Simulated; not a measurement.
Run this with the DFT code, driven from Python and show what comes out.

Contents of `POSCAR`:
```text
LuSb2
1.0
   1.64289300   -3.15504700    0.00000000
   1.64289300    3.15504700    0.00000000
   0.00000000    0.00000000    8.62878300
Lu Sb
1 2
Direct
   0.00000000    0.00000000    0.00000000
   0.50000000    0.00000000    0.71142700
   0.00000000    0.50000000    0.28857300
```

The script, `run_edit.py`:
```python
'''Editing single keys of the input for LuSb2.'''

import warnings

import dft as az
from ase.io import read

warnings.simplefilter('ignore', az.DeckWarning)

atoms = read('POSCAR', format='vasp')
system = az.Crystal.from_ase(atoms)

model = (
    system.calculation()
    .pseudopotentials('paw')
    .basis(450)  # cutoff of the orbital basis
    .kpoints(10, 10, 4)
    .occupations('fermi_dirac')
    .band_table()  # levels at the mesh points
)
typed = model.input()
rows = []
for value in [1, 2, 3]:
    edited = typed.set(az.key.basis.xc_grid, value)
    rep = az.Session.from_dict(edited).plan().execute().report
    rows.append((value, rep['free_energy_ev'], rep['n_iterations'], len(rep['eigenvalues_ev'][0]) if 'eigenvalues_ev' in rep else 0))
for row in rows:
    print('; '.join(f'{name} = {round(v, 4) if isinstance(v, float) else v}' for name, v in zip(['xc grid', 'F eV', 'iterations', 'bands listed'], row)))
```

```console
$ python run_edit.py
xc grid = 1; F eV = -27702.0039; iterations = 7; bands listed = 33
xc grid = 2; F eV = -27702.004; iterations = 7; bands listed = 33
xc grid = 3; F eV = -27702.004; iterations = 7; bands listed = 33
```

What to keep in mind:
- Total energies depend on the potentials; only differences at equal settings carry meaning. A total without «per atom» is that of the whole cell that was run.
- No functional is typed, so the default, PBE, holds.
- The structure comes from a database of computed cells and needn't be a stable or known phase.
- Hardware and time: 96 s on 1 thread of Arm Neoverse V1, with other jobs on the host, peak memory 0.63 GiB.
